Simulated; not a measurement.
## PbSe with indium replacing Pb: field gradients at two levels of theory

Cell: a supercell of PbSe (rock salt type, Fm-3m) built from a structure deposited in the COD, with the ions relaxed around the defect (PBE).

Space group Fm-3m (No. 225); a = 18.3639 Å.

```
site  Wyckoff  site symmetry       x       y       z
  In       4a           m-3m  0.0000  0.0000  0.0000
 Pb2      48h           m.m2  0.1668  0.1668  0.0000
 Pb5      32f            .3m  0.3330  0.1670  0.1670
Pb15      24e           4m.m  0.5000  0.5000  0.3319
Se28      32f            .3m  0.1663  0.1663  0.1663
Se30      24e           4m.m  0.5000  0.5000  0.1558
Se32      48i           m.m2  0.5000  0.3342  0.3342
Se41       4b           m-3m  0.5000  0.5000  0.5000
```

One atom of each set is listed; the run and its k-mesh use a cell of 54 atoms with edges of 12.99, 12.99, 12.99 Å.

First run. All values are calculated (DFT, PBE, plane waves and PAW, scalar-relativistic, 420 eV cutoff, Γ-centred 2×2×2 k-points, Fermi–Dirac smearing 0.01 eV, cell charge +1), not measured.

```csv
site,V_zz (10²¹ V/m²),η
In,0.00,–
Pb2,-1.96,0.97
Pb5,-0.044,0.00
Pb15,11.54,0.00
Se28,0.11,0.00
Se30,7.29,0.00
Se32,-1.04,0.92
```

Second run. The same atoms and settings, except that the functional is r2SCAN and the cutoff is 500 eV.

(1) Given the first result, estimate the second.

Results:

(1) 

```tsv
site	V_zz	η	change of V_zz
In	0.00	–	0.00
Pb2	-2.15	0.81	-0.19
Pb5	-0.059	0.00	-0.01
Pb15	12.11	0.00	+0.57
Se28	0.049	0.00	-0.06
Se30	7.43	0.00	+0.14
Se32	-1.14	0.78	-0.10
```

The largest change of V_zz is on Pb15, from 11.54 to 12.11. In per cent, |V_zz| changes by +5 to +10 on Pb, +2 to +10 on Se (all sites that start above 0.5). Where |V_zz| stays above 0.1, η moves most on Pb2, from 0.97 to 0.81. Other sites without a gradient aren't listed.

The defect repeats with the cell of 54 atoms, so it feels its images: sites between two images don't show the values beside a lone defect, and zeros or small values of η there can come from the images' arrangement. The relaxation keeps the site symmetry m-3m of the start, so the impurity can't leave its site; a start off the site could end lower. A uniform background compensates the cell's charge. Spin–orbit coupling is left out, which by the program's warning shifts gradients at and beside heavy atoms such as Pb by some per cent, and by up to a factor of two.
For the first run: With a gap of 0.2 eV on this mesh, small gradients can still move by 0.1 × 10²¹ V/m² or more as the k-mesh gets denser.
For the second run: With a gap of 0.4 eV on this mesh, small gradients can still move by 0.1 × 10²¹ V/m² or more as the k-mesh gets denser.

Run times: of two timed runs behind this (inputs of 54 atoms), the shorter took 97 s of wall time and the longer 6 min, on 4 threads of Arm Neoverse V1 or Intel Xeon 6975P-C (Granite Rapids). Launch command: `dft run input.yaml --threads 4 --pin off --max-ram 10240MiB --backend cpu --events-out ev --progress --plain --runs-dir out`. The hosts were shared, and the program was a development build.
